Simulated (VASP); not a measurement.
# HgS: forms and broadenings of the independent-particle spectrum

HgS, P3_221 (no. 154), 6 atoms in the cell. PBE, independent-particle dielectric function; PAW potentials Hg, S (PBE set).

## Input

INCAR.step1:
```
SYSTEM = HgS
PREC = Accurate
ENCUT = 300
ISMEAR = 0
SIGMA = 0.02
EDIFF = 1E-8
LASPH = .TRUE.
KPAR = 4
LWAVE = .FALSE.
LCHARG = .FALSE.
LEPSILON = .TRUE.
```

INCAR.step2, as INCAR.step1 but for:
```
- LWAVE = .FALSE.
- LEPSILON = .TRUE.
+ LWAVE = .TRUE.
+ NBANDS = 91
```

INCAR.step3:
```
SYSTEM = HgS
PREC = Accurate
ENCUT = 300
ISMEAR = 0
SIGMA = 0.02
EDIFF = 1E-7
LASPH = .TRUE.
KPAR = 4
LWAVE = .FALSE.
LCHARG = .FALSE.
LOPTICS = .TRUE.
NBANDS = 91
NEDOS = 2000
CSHIFT = 0.1
ALGO = None
NELM = 1
ISTART = 1
```

INCAR.step4, as INCAR.step3 but for:
```
+ LNABLA = .TRUE.
```

INCAR.step5, as INCAR.step4 but for:
```
- LNABLA = .TRUE.
+ LPEAD = .TRUE.
+ IPEAD = 1
```

INCAR.step6, as INCAR.step5 but for:
```
- IPEAD = 1
+ IPEAD = 2
```

INCAR.step7 changes the same tag again: IPEAD = 4.

INCAR.step8, as INCAR.step7 but for:
```
- CSHIFT = 0.1
- LPEAD = .TRUE.
- IPEAD = 4
+ CSHIFT = 0.03
```

INCAR.step9, as INCAR.step8 but for:
```
- CSHIFT = 0.03
+ CSHIFT = 0.3
```

INCAR.step10 changes the same tag again: CSHIFT = 0.2.

INCAR.step11, as INCAR.step10 but for:
```
- ISMEAR = 0
- CSHIFT = 0.2
+ ISMEAR = -5
+ CSHIFT = 0.1
```

INCAR.step12, as INCAR.step11 but for:
```
- ISMEAR = -5
- SIGMA = 0.02
+ ISMEAR = 0
+ SIGMA = 0.2
```

INCAR.step13, as INCAR.step12 but for:
```
- SIGMA = 0.2
+ SIGMA = 0.02
+ OMEGAMAX = 12
```

INCAR.step14, as INCAR.step13 but for:
```
- OMEGAMAX = 12
+ OMEGAMAX = 60
```

KPOINTS:
```
k-points
0
Gamma
  6 6 4
```

POSCAR:
```
HgS
1.0
    4.1450000000      0.0000000000      0.0000000000
   -2.0725000000      3.5896752987      0.0000000000
    0.0000000000      0.0000000000      9.4960000000
Hg S
3 3
Direct
    0.2802000000      0.2802000000      0.0000000000
    0.0000000000      0.7198000000      0.3333333333
    0.7198000000      0.0000000000      0.6666666667
    0.5111000000      0.5111000000      0.5000000000
    0.0000000000      0.4889000000      0.8333333333
    0.4889000000      0.0000000000      0.1666666667
```

Commands (each step's output is kept before the next begins):
```
cat potpaw_PBE.64/Hg/POTCAR potpaw_PBE.64/S/POTCAR > POTCAR
cp INCAR.step1 INCAR
mpirun -np 4 vasp_std > vasp.out
rm WAVECAR CHG
cp INCAR.step2 INCAR
mpirun -np 4 vasp_std > vasp.out
cp INCAR.step3 INCAR
mpirun -np 4 vasp_std > vasp.out
cp INCAR.step4 INCAR
mpirun -np 4 vasp_std > vasp.out
cp INCAR.step5 INCAR
mpirun -np 4 vasp_std > vasp.out
cp INCAR.step6 INCAR
mpirun -np 4 vasp_std > vasp.out
cp INCAR.step7 INCAR
mpirun -np 4 vasp_std > vasp.out
cp INCAR.step8 INCAR
mpirun -np 4 vasp_std > vasp.out
cp INCAR.step9 INCAR
mpirun -np 4 vasp_std > vasp.out
cp INCAR.step10 INCAR
mpirun -np 4 vasp_std > vasp.out
cp INCAR.step11 INCAR
mpirun -np 4 vasp_std > vasp.out
cp INCAR.step12 INCAR
mpirun -np 4 vasp_std > vasp.out
cp INCAR.step13 INCAR
mpirun -np 4 vasp_std > vasp.out
cp INCAR.step14 INCAR
mpirun -np 4 vasp_std > vasp.out
```

## Result

- Direct gap on the mesh (eV): 1.46
- Gap on the mesh (eV): 1.43
- Bands: 91

One ground state, settings moved in the last step alone:

| Settings | ε at zero frequency | Mean energy of the absorption, weighted by Im ε (eV) | Time (s) |
|---|---|---|---|
| longitudinal form, CSHIFT 0.1 | 8.99 | 5.62 | 10 |
| transversal form (LNABLA) | 9.75 | 5.68 | 8 |
| finite differences (LPEAD), order 1 | 8.37 | 5.82 | 11 |
| finite differences (LPEAD), order 2 | 8.85 | 5.68 | 19 |
| finite differences (LPEAD), order 4 | 8.96 | 5.64 | 18 |
| CSHIFT 0.03 | 9.00 | 5.61 | 6 |
| CSHIFT 0.3 | 8.96 | 5.65 | 6 |
| CSHIFT 0.2 | 8.98 | 5.63 | 6 |
| tetrahedron method | 8.86 | 5.67 | 7 |
| SIGMA 0.2 | 9.00 | 5.62 | 8 |
| OMEGAMAX 12, which cuts the spectrum short | 8.50 | 5.59 | 6 |
| OMEGAMAX 60 | 8.99 | 5.62 | 6 |

The mean energy covers the spectrum up to 12 eV.

On the same mesh, density-functional perturbation theory with local fields gives ε = 8.32.

Limits: The 6×6×4 mesh is coarse for a spectrum: peaks stand apart that a denser mesh merges, and ε at zero frequency can be far too high; spin-orbit coupling is left out, which can matter with atoms this heavy; ε and the spectrum are means over the tensor's diagonal, which can differ by direction here.

VASP 6.6.1 took 392 s on 4 cores (Intel Xeon Platinum 8259CL @ 2.50GHz (Skylake/Cascade Lake)), a shared host.
